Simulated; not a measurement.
# From barrier to diffusion: Ag in AlGaN$_{2}$

The calculation used DFT PBE, scalar-relativistic, plane waves, PAW. (420 eV cutoff, 2×2×2 k-mesh, shifted by half a step, Gaussian smearing of 0.02 eV, no spin polarisation)

Host crystal, relaxed:

```
Al Ga N
1.0
     3.17222    0.00000    0.00000
    -1.58611    2.74722    0.00000
     0.00000    0.00000    5.14278
Al Ga N
1 1 2
Cartesian
  0.0000 0.0000 5.1392
  1.5861 0.9157 2.5574
  1.5861 0.9157 0.5743
  0.0000 0.0000 3.2305
```

In a supercell of 16 host sites with charge +1, interstitial Ag hops to an equivalent place, moving 3.15 Å. Climbing-image nudged elastic band at fixed cell; the order of the saddle wasn't checked, and the small cell leaves errors of about a tenth of an eV.

| image | path (Å) | E − E(0) (eV) |
| --- | --- | --- |
| 0 | 0.00 | 0.000 |
| 1 | 0.68 | 0.224 |
| 2 | 1.37 | 0.717 |
| 3 | 2.05 | 1.079 |
| 4 | 2.73 | 0.717 |
| 5 | 3.41 | 0.224 |
| 6 | 4.10 | 0.000 |

What are the barriers forward and back, and what attempt frequency does the shape suggest?

Forward 1.08 eV, back 1.08 eV, the ends being level. For a sinusoidal profile E_b sin²(πx/l), with the Ag atom alone moving, ν = (1/l)√(E_b/2m) = 2.2×10¹² s⁻¹, within an order of magnitude of the customary 10¹³ s⁻¹; a true prefactor needs the vibrations at the minimum and at the saddle.

With ν = 10¹³ s⁻¹, give the forward jump rate along this one path, the wait 1/k for that jump, the diffusivity D ≈ l²k and the distance √(Dt) covered in an hour at 300, 600 and 1000 K, taking the host as solid throughout.

k = ν exp(−E_b/k_BT):
```
T (K) k (1/s) wait (s) D (cm²/s)  √(Dt) in 1 h (nm)
  300  7.4×10⁻⁶   1.4×10⁵  7.3×10⁻²¹              0.051
  600      8576  1.2×10⁻⁴  8.5×10⁻¹²               1752
 1000   3.6×10⁷  2.8×10⁻⁸   3.6×10⁻⁸            1.1×10⁵
```

D = l²k holds for six equivalent jumps in three dimensions (z l²k/6) and is a scale otherwise. Long-range transport needs a connected net of such jumps, and traps slow it. D is that of an interstitial already there. An error of 0.1 eV in the barrier changes k by a factor of 48 at 300 K and 3.2 at 1000 K.

Cost: 1 run of about 6.4 core-minutes, on Arm Neoverse V1 (shared hosts).